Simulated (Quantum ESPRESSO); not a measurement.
# NiO2 (P-3m1) in Quantum ESPRESSO: further runs

One crystal, NiO2, is run at these levels: PBEsol, LDA; tasks: single point, equation of state, band structure.

Program: Quantum ESPRESSO 7.5. These are calculated values, not measurements. Logs are shortened: lines on timing, memory, paths and dates and some standing lists are left out, and cuts for length are marked.

### 1 The structure

It takes space group P-3m1 (No. 164, trigonal). Conventional cell: a = 2.799 Å, b = 2.799 Å, c = 4.618 Å, α = 90.00°, β = 90.00°, γ = 120.00°. Around Ni (site symmetry -3m) lie 6 O at 1.88 Å. Around O (site symmetry 3m) lie 3 Ni at 1.88 Å.

The cell comes from a database or a generator and needn't be the stable form of this composition.

### 2 Single point, PBEsol, collinear spin, ferromagnetic start, 9.82 Å³/atom

pw.in reads:

```
&CONTROL
  calculation = 'scf'
  prefix = 'pwscf'
  outdir = './tmp'
  pseudo_dir = './pseudo'
  tstress = .true.
  disk_io = 'nowf'
/
&SYSTEM
  ibrav = 0
  nat = 3
  ntyp = 2
  ecutwfc = 45
  ecutrho = 360
  nbnd = 25
  occupations = 'smearing'
  smearing = 'fd'
  degauss = 0.00367493
  nspin = 2
  starting_magnetization(1) = 0.0556
  starting_magnetization(2) = 0
/
&ELECTRONS
  conv_thr = 6d-10
  electron_maxstep = 120
  mixing_beta = 0.3
/
ATOMIC_SPECIES
Ni    58.6934 ni_pbesol_v1.4.uspp.F.UPF
O     15.9990 o_pbesol_v1.2.uspp.F.UPF
CELL_PARAMETERS angstrom
   2.7416478363    0.0000000000    0.0000000000
  -1.3708239181    2.3743366745    0.0000000000
   0.0000000000    0.0000000000    4.5239960771
ATOMIC_POSITIONS crystal
Ni     0.0000000000    0.0000000000    0.5000000000
O      0.3333333333    0.6666666667    0.2939610000
O      0.6666666667    0.3333333333    0.7060390000
K_POINTS automatic
11 11 6 0 0 0
```

Potentials or basis: GBRV 1.5 PBEsol.

On the command line:

```sh
$ OMP_NUM_THREADS=1 mpirun -n 2 pw.x -nk 2 -in pw.in > pw.out
```

pw.out:

```text
This program is part of the open-source Quantum ESPRESSO suite
     for quantum simulation of materials; please cite
[... 13 lines left out ...]
     --------------------
     sticks:   dense  smooth     PW     G-vecs:    dense   smooth      PW
     Sum         673     337    109                22995     8113    1449

     Using Slab Decomposition

     bravais-lattice index     =            0
     lattice parameter (alat)  =       5.1810  a.u.
     unit-cell volume          =     198.7343 (a.u.)^3
     number of atoms/cell      =            3
     number of atomic types    =            2
     number of electrons       =        30.00
     number of Kohn-Sham states=           25
     kinetic-energy cutoff     =      45.0000  Ry
     charge density cutoff     =     360.0000  Ry
     scf convergence threshold =      6.0E-10
     mixing beta               =       0.3000
     number of iterations used =            8  plain     mixing
     Exchange-correlation= SLA  PW   PSX  PSC
                           (   1   4  10   8   0   0   0)

     celldm(1)=   5.180964  celldm(2)=   0.000000  celldm(3)=   0.000000
     celldm(4)=   0.000000  celldm(5)=   0.000000  celldm(6)=   0.000000

     crystal axes: (cart. coord. in units of alat)
               a(1) = (   1.000000   0.000000   0.000000 )
               a(2) = (  -0.500000   0.866025   0.000000 )
               a(3) = (   0.000000   0.000000   1.650101 )

     reciprocal axes: (cart. coord. in units 2 pi/alat)
               b(1) = (  1.000000  0.577350 -0.000000 )
               b(2) = (  0.000000  1.154701  0.000000 )
               b(3) = (  0.000000 -0.000000  0.606023 )

     PseudoPot. # 1 for Ni read from file:
     ni_pbesol_v1.4.uspp.F.UPF
     Pseudo is Ultrasoft + core correction, Zval = 18.0
     Generated by new atomic code, or converted to UPF format
     Using radial grid of  865 points,  6 beta functions with:
                l(1) =   0
                l(2) =   0
                l(3) =   1
                l(4) =   1
                l(5) =   2
                l(6) =   2
     Q(r) pseudized with 10 coefficients,  rinner =    0.980   0.980   0.980
                                                       0.980   0.980

     PseudoPot. # 2 for O  read from file:
     o_pbesol_v1.2.uspp.F.UPF
     Pseudo is Ultrasoft + core correction, Zval =  6.0
     Generated by new atomic code, or converted to UPF format
     Using radial grid of  737 points,  5 beta functions with:
                l(1) =   0
                l(2) =   0
                l(3) =   1
                l(4) =   1
                l(5) =   2
     Q(r) pseudized with  8 coefficients,  rinner =    0.900   0.900   0.900
                                                       0.900   0.900

     atomic species   valence    mass     pseudopotential
     Ni               18.00    58.69340     Ni( 1.00)
     O                 6.00    15.99900     O ( 1.00)

     Starting magnetic structure
     atomic species   magnetization
     Ni              0.056
     O               0.000

     12 Sym. Ops., with inversion, found

   Cartesian axes

     site n.     atom                  positions (alat units)
         1        Ni     tau(   1) = (   0.0000000   0.0000000   0.8250505  )
         2        O      tau(   2) = (  -0.0000000   0.5773503   0.4850654  )
         3        O      tau(   3) = (   0.5000000   0.2886751   1.1650357  )

     number of k points=    84  Fermi-Dirac smearing, width (Ry)=  0.0037
                       cart. coord. in units 2pi/alat
        k(    1) = (   0.0000000   0.0000000   0.0000000), wk =   0.0013774
        k(    2) = (   0.0000000   0.0000000   0.1010039), wk =   0.0027548
        k(    3) = (   0.0000000   0.0000000   0.2020078), wk =   0.0027548
        k(    4) = (   0.0000000   0.0000000  -0.3030117), wk =   0.0013774
        k(    5) = (   0.0000000   0.1049728   0.0000000), wk =   0.0082645
        k(    6) = (   0.0000000   0.1049728   0.1010039), wk =   0.0082645
[... 76 lines left out ...]
        k(   83) = (  -0.1818182   0.5248639  -0.1010039), wk =   0.0165289
        k(   84) = (  -0.1818182   0.5248639  -0.2020078), wk =   0.0165289

     Dense  grid:    22995 G-vectors     FFT dimensions: (  32,  32,  54)

     Smooth grid:     8113 G-vectors     FFT dimensions: (  24,  24,  40)

     Check: negative core charge=   -0.000005
     Generating pointlists ...
     new r_m :   0.2764 (alat units)  1.4319 (a.u.) for type    1
     new r_m :   0.2764 (alat units)  1.4319 (a.u.) for type    2

     Initial potential from superposition of free atoms

     starting charge      28.0000, renormalised to      30.0000
     Starting wfcs are   21 randomized atomic wfcs +    4 random wfcs

     Self-consistent Calculation

     iteration #  1     ecut=    45.00 Ry     beta= 0.30
     Davidson diagonalization with overlap
     ethr =  1.00E-02,  avg # of iterations =  5.7

     total energy              =    -396.72193303 Ry
     estimated scf accuracy    <      31.56882884 Ry

     total magnetization       =     0.39 Bohr mag/cell
     absolute magnetization    =     0.45 Bohr mag/cell

     iteration #  2     ecut=    45.00 Ry     beta= 0.30
     Davidson diagonalization with overlap
     ethr =  1.00E-02,  avg # of iterations =  3.0

     total energy              =    -406.41213136 Ry
     estimated scf accuracy    <      16.90839592 Ry

     total magnetization       =     0.03 Bohr mag/cell
     absolute magnetization    =     0.05 Bohr mag/cell

     iteration #  3     ecut=    45.00 Ry     beta= 0.30
     Davidson diagonalization with overlap
     ethr =  1.00E-02,  avg # of iterations =  2.0

     total energy              =    -407.15228485 Ry
     estimated scf accuracy    <       1.25928237 Ry

     total magnetization       =     0.01 Bohr mag/cell
     absolute magnetization    =     0.21 Bohr mag/cell

     iteration #  4     ecut=    45.00 Ry     beta= 0.30
     Davidson diagonalization with overlap
     ethr =  4.20E-03,  avg # of iterations =  1.2

     total energy              =    -407.33294390 Ry
     estimated scf accuracy    <       0.59172173 Ry

     total magnetization       =     0.00 Bohr mag/cell
     absolute magnetization    =     0.17 Bohr mag/cell

     iteration #  5     ecut=    45.00 Ry     beta= 0.30
     Davidson diagonalization with overlap
     ethr =  1.97E-03,  avg # of iterations =  1.0

     total energy              =    -407.41577361 Ry
     estimated scf accuracy    <       0.07135365 Ry

     total magnetization       =     0.00 Bohr mag/cell
     absolute magnetization    =     0.17 Bohr mag/cell

     iteration #  6     ecut=    45.00 Ry     beta= 0.30
     Davidson diagonalization with overlap
     ethr =  2.38E-04,  avg # of iterations =  1.2

     total energy              =    -407.40369656 Ry
     estimated scf accuracy    <       0.04030004 Ry

     total magnetization       =     0.00 Bohr mag/cell
     absolute magnetization    =     0.11 Bohr mag/cell

     iteration #  7     ecut=    45.00 Ry     beta= 0.30
     Davidson diagonalization with overlap
     ethr =  1.34E-04,  avg # of iterations =  1.9

     total energy              =    -407.40844829 Ry
     estimated scf accuracy    <       0.04109040 Ry

     total magnetization       =     0.00 Bohr mag/cell
     absolute magnetization    =     0.06 Bohr mag/cell

     iteration #  8     ecut=    45.00 Ry     beta= 0.30
     Davidson diagonalization with overlap
     ethr =  1.34E-04,  avg # of iterations =  1.0

     total energy              =    -407.41520588 Ry
     estimated scf accuracy    <       0.00455679 Ry

     total magnetization       =     0.00 Bohr mag/cell
     absolute magnetization    =     0.03 Bohr mag/cell

     iteration #  9     ecut=    45.00 Ry     beta= 0.30
     Davidson diagonalization with overlap
     ethr =  1.52E-05,  avg # of iterations =  1.1

     total energy              =    -407.41493817 Ry
     estimated scf accuracy    <       0.00292525 Ry

     total magnetization       =     0.00 Bohr mag/cell
     absolute magnetization    =     0.02 Bohr mag/cell

     iteration # 10     ecut=    45.00 Ry     beta= 0.30
     Davidson diagonalization with overlap
     ethr =  9.75E-06,  avg # of iterations =  1.1

     total energy              =    -407.41480136 Ry
     estimated scf accuracy    <       0.00068482 Ry

     total magnetization       =     0.00 Bohr mag/cell
     absolute magnetization    =     0.01 Bohr mag/cell

     iteration # 11     ecut=    45.00 Ry     beta= 0.30
     Davidson diagonalization with overlap
     ethr =  2.28E-06,  avg # of iterations =  1.6

     total energy              =    -407.41492323 Ry
     estimated scf accuracy    <       0.00027519 Ry

     total magnetization       =     0.00 Bohr mag/cell
     absolute magnetization    =     0.00 Bohr mag/cell

     iteration # 12     ecut=    45.00 Ry     beta= 0.30
     Davidson diagonalization with overlap
     ethr =  9.17E-07,  avg # of iterations =  1.0

     total energy              =    -407.41494811 Ry
     estimated scf accuracy    <       0.00000088 Ry

     total magnetization       =    -0.00 Bohr mag/cell
     absolute magnetization    =     0.00 Bohr mag/cell

     iteration # 13     ecut=    45.00 Ry     beta= 0.30
     Davidson diagonalization with overlap
     ethr =  2.93E-09,  avg # of iterations =  2.0

     total energy              =    -407.41494834 Ry
     estimated scf accuracy    <       0.00000011 Ry

     total magnetization       =    -0.00 Bohr mag/cell
     absolute magnetization    =     0.00 Bohr mag/cell

     iteration # 14     ecut=    45.00 Ry     beta= 0.30
     Davidson diagonalization with overlap
     ethr =  3.65E-10,  avg # of iterations =  1.5

     total energy              =    -407.41494838 Ry
     estimated scf accuracy    <          8.6E-09 Ry

     total magnetization       =    -0.00 Bohr mag/cell
     absolute magnetization    =     0.00 Bohr mag/cell

     iteration # 15     ecut=    45.00 Ry     beta= 0.30
     Davidson diagonalization with overlap
     ethr =  2.85E-11,  avg # of iterations =  1.5

     total energy              =    -407.41494839 Ry
     estimated scf accuracy    <          3.9E-09 Ry

     total magnetization       =    -0.00 Bohr mag/cell
     absolute magnetization    =     0.00 Bohr mag/cell

     iteration # 16     ecut=    45.00 Ry     beta= 0.30
     Davidson diagonalization with overlap
     ethr =  1.29E-11,  avg # of iterations =  1.0

     Magnetic moment per site  (integrated on atomic sphere of radius R)
     atom   1 (R=0.276)  charge= 14.9794  magn= -0.0000
     atom   2 (R=0.276)  charge=  5.0220  magn= -0.0000
     atom   3 (R=0.276)  charge=  5.0220  magn= -0.0000

     End of self-consistent calculation

     Number of k-points >= 100: set verbosity='high' to print the bands.

     the Fermi energy is     8.6131 ev

!    total energy              =    -407.41494840 Ry
     estimated scf accuracy    <          3.6E-10 Ry
     smearing contrib. (-TS)   =      -0.00000017 Ry
     internal energy E=F+TS    =    -407.41494824 Ry

     The total energy is F=E-TS. E is the sum of the following terms:
     one-electron contribution =    -347.33527402 Ry
     hartree contribution      =     186.94145565 Ry
     xc contribution           =     -49.36620374 Ry
     ewald contribution        =    -197.65492613 Ry

     total magnetization       =    -0.00 Bohr mag/cell
     absolute magnetization    =     0.00 Bohr mag/cell

     convergence has been achieved in  16 iterations

     Computing stress (Cartesian axis) and pressure

          total   stress  (Ry/bohr**3)                   (kbar)     P=       92.62
   0.00075280  -0.00000000  -0.00000000          110.74       -0.00       -0.00
  -0.00000000   0.00075280  -0.00000000           -0.00      110.74       -0.00
  -0.00000000  -0.00000000   0.00038316           -0.00       -0.00       56.36

=------------------------------------------------------------------------------=
   JOB DONE.
=------------------------------------------------------------------------------=
```

Run time: 27 s. Hardware: 2 MPI ranks of Intel Xeon 6975P-C (Granite Rapids), shared host; peak memory 0.24 GiB.

Results:

```yaml
Free_energy: -5543.1628 eV
Pressure: 9.3 GPa
Band_gap_on_the_k_mesh: 0.99 eV, indirect (least direct gap 1.29 eV)
Net_moment: 0.00 μB per cell
Absolute_moment: 0.00 μB per cell
Valence_electrons_inside_the_program's_atomic_spheres: Ni 14.98; O 5.02
```

Caveat: an odd mesh through Γ misses points on the zone boundary, where band edges often lie.

### 3 Single point, PBEsol, collinear spin, ferromagnetic start, 10.03 Å³/atom

pw.in, as its differences from that of step 2:

```diff
@@ -31,5 +31,5 @@
 CELL_PARAMETERS angstrom
-   2.7416478363    0.0000000000    0.0000000000
-  -1.3708239181    2.3743366745    0.0000000000
-   0.0000000000    0.0000000000    4.5239960771
+   2.7609558516    0.0000000000    0.0000000000
+  -1.3804779258    2.3910579062    0.0000000000
+   0.0000000000    0.0000000000    4.5558562541
 ATOMIC_POSITIONS crystal
```

Potentials or basis: GBRV 1.5 PBEsol.

On the command line:

```sh
$ OMP_NUM_THREADS=1 mpirun -n 2 pw.x -nk 2 -in pw.in > pw.out
```

Wall time 27 s (2 MPI ranks of Intel Xeon 6975P-C (Granite Rapids), shared host); peak memory 0.26 GiB.

It converged, with:

| Item | Value |
| --- | --- |
| Free energy | -5543.1902 eV |
| Pressure | 4.3 GPa |
| Band gap on the k mesh | 0.97 eV, indirect (least direct gap 1.25 eV) |
| Net moment | 0.00 μB per cell |
| Absolute moment | 0.00 μB per cell |
| Valence electrons inside the program's atomic spheres | Ni 15.01; O 5.04 |

Caveat: an odd mesh through Γ misses points on the zone boundary, where band edges often lie.

### 4 Single point, PBEsol, collinear spin, ferromagnetic start, 10.23 Å³/atom

pw.in, as its differences from that of step 3:

```diff
@@ -31,5 +31,5 @@
 CELL_PARAMETERS angstrom
-   2.7609558516    0.0000000000    0.0000000000
-  -1.3804779258    2.3910579062    0.0000000000
-   0.0000000000    0.0000000000    4.5558562541
+   2.7799975281    0.0000000000    0.0000000000
+  -1.3899987641    2.4075484819    0.0000000000
+   0.0000000000    0.0000000000    4.5872769453
 ATOMIC_POSITIONS crystal
```

On the command line:

```sh
$ OMP_NUM_THREADS=1 mpirun -n 2 pw.x -nk 2 -in pw.in > pw.out
```

Wall time 27 s (2 MPI ranks of Intel Xeon 6975P-C (Granite Rapids), shared host); peak memory 0.26 GiB.

Results (log left out):

| Quantity | Value |
| --- | --- |
| Free energy | -5543.1992 eV |
| Pressure | -0.2 GPa |
| Band gap on the k mesh | 0.95 eV, indirect (least direct gap 1.22 eV) |
| Net moment | 0.00 μB per cell |
| Absolute moment | 0.00 μB per cell |
| Valence electrons inside the program's atomic spheres | Ni 15.04; O 5.06 |

Caveat: an odd mesh through Γ misses points on the zone boundary, where band edges often lie.

### 5 Single point, PBEsol, collinear spin, ferromagnetic start, 10.44 Å³/atom

pw.in, as its differences from that of step 4:

```diff
@@ -31,5 +31,5 @@
 CELL_PARAMETERS angstrom
-   2.7799975281    0.0000000000    0.0000000000
-  -1.3899987641    2.4075484819    0.0000000000
-   0.0000000000    0.0000000000    4.5872769453
+   2.7987818650    0.0000000000    0.0000000000
+  -1.3993909325    2.4238161948    0.0000000000
+   0.0000000000    0.0000000000    4.6182730000
 ATOMIC_POSITIONS crystal
```

On the command line:

```sh
$ OMP_NUM_THREADS=1 mpirun -n 2 pw.x -nk 2 -in pw.in > pw.out
```

It took 31 s on 2 MPI ranks of Intel Xeon 6975P-C (Granite Rapids), shared host; peak memory 0.26 GiB.

It converged, with:

* Free energy: -5543.1917 eV
* Pressure: -4.1 GPa
* Band gap on the k mesh: 0.92 eV, indirect (least direct gap 1.18 eV)
* Net moment: 0.00 μB per cell
* Absolute moment: 0.00 μB per cell
* Valence electrons inside the program's atomic spheres: Ni 15.07; O 5.08

Caveat: an odd mesh through Γ misses points on the zone boundary, where band edges often lie.

### 6 Single point, PBEsol, collinear spin, ferromagnetic start, 10.65 Å³/atom

pw.in, as its differences from that of step 5:

```diff
@@ -31,5 +31,5 @@
 CELL_PARAMETERS angstrom
-   2.7987818650    0.0000000000    0.0000000000
-  -1.3993909325    2.4238161948    0.0000000000
-   0.0000000000    0.0000000000    4.6182730000
+   2.8173173844    0.0000000000    0.0000000000
+  -1.4086586922    2.4398684255    0.0000000000
+   0.0000000000    0.0000000000    4.6488584807
 ATOMIC_POSITIONS crystal
```

Potentials or basis: GBRV 1.5 PBEsol.

On the command line:

```sh
$ OMP_NUM_THREADS=1 mpirun -n 2 pw.x -nk 2 -in pw.in > pw.out
```

It took 29 s on 2 MPI ranks of Intel Xeon 6975P-C (Granite Rapids), shared host; peak memory 0.3 GiB.

The run converged. Its results:

* Free energy: -5543.1695 eV
* Pressure: -7.6 GPa
* Band gap on the k mesh: 0.90 eV, indirect (least direct gap 1.15 eV)
* Net moment: 0.00 μB per cell
* Absolute moment: 0.00 μB per cell
* Valence electrons inside the program's atomic spheres: Ni 15.10; O 5.10

Caveat: an odd mesh through Γ misses points on the zone boundary, where band edges often lie.

### 7 Single point, PBEsol, collinear spin, ferromagnetic start, 10.86 Å³/atom

pw.in, as its differences from that of step 6:

```diff
@@ -31,5 +31,5 @@
 CELL_PARAMETERS angstrom
-   2.8173173844    0.0000000000    0.0000000000
-  -1.4086586922    2.4398684255    0.0000000000
-   0.0000000000    0.0000000000    4.6488584807
+   2.8356121658    0.0000000000    0.0000000000
+  -1.4178060829    2.4557121709    0.0000000000
+   0.0000000000    0.0000000000    4.6790467194
 ATOMIC_POSITIONS crystal
```

On the command line:

```sh
$ OMP_NUM_THREADS=1 mpirun -n 2 pw.x -nk 2 -in pw.in > pw.out
```

It took 29 s on 2 MPI ranks of Intel Xeon 6975P-C (Granite Rapids), shared host; peak memory 0.32 GiB.

Results (log left out):

```yaml
Free_energy: -5543.1343 eV
Pressure: -10.8 GPa
Band_gap_on_the_k_mesh: 0.88 eV, indirect (least direct gap 1.12 eV)
Net_moment: 0.00 μB per cell
Absolute_moment: 0.00 μB per cell
Valence_electrons_inside_the_program's_atomic_spheres: Ni 15.13; O 5.11
```

Caveat: an odd mesh through Γ misses points on the zone boundary, where band edges often lie.

### 8 Single point, PBEsol, collinear spin, ferromagnetic start, 11.07 Å³/atom

pw.in, as its differences from that of step 7:

```diff
@@ -31,5 +31,5 @@
 CELL_PARAMETERS angstrom
-   2.8356121658    0.0000000000    0.0000000000
-  -1.4178060829    2.4557121709    0.0000000000
-   0.0000000000    0.0000000000    4.6790467194
+   2.8536738767    0.0000000000    0.0000000000
+  -1.4268369384    2.4713540714    0.0000000000
+   0.0000000000    0.0000000000    4.7088503682
 ATOMIC_POSITIONS crystal
```

On the command line:

```sh
$ OMP_NUM_THREADS=1 mpirun -n 2 pw.x -nk 2 -in pw.in > pw.out
```

Wall time 30 s (2 MPI ranks of Intel Xeon 6975P-C (Granite Rapids), shared host); peak memory 0.32 GiB.

It converged, with:

```yaml
Free_energy: -5543.0874 eV
Pressure: -13.6 GPa
Band_gap_on_the_k_mesh: 0.86 eV, indirect (least direct gap 1.09 eV)
Net_moment: 0.00 μB per cell
Absolute_moment: 0.00 μB per cell
Valence_electrons_inside_the_program's_atomic_spheres: Ni 15.16; O 5.13
```

Caveat: an odd mesh through Γ misses points on the zone boundary, where band edges often lie.

### 9 Equation of state, PBEsol, collinear spin, ferromagnetic start

Potentials or basis: GBRV 1.5 PBEsol.

This step only gathers the single runs of the series.

What came out:

```
Equilibrium volume                        : 10.24 Å³/atom
Bulk modulus at fixed shape and positions : 205 GPa
Pressure derivative of the bulk modulus   : 4.6
```

Energy against volume, from the lowest point:
| volume (Å³/atom) | energy (meV/atom) |
| --- | --- |
| 9.816 | 12.13 |
| 10.025 | 2.99 |
| 10.234 | 0.00 |
| 10.443 | 2.50 |
| 10.652 | 9.88 |
| 10.861 | 21.63 |
| 11.070 | 37.27 |

Caveat: the cell was scaled at fixed shape and fractional positions, which overstates the stiffness of a crystal with free parameters, most of all of layers and chains.

(Part 1 of 2 ends here.)
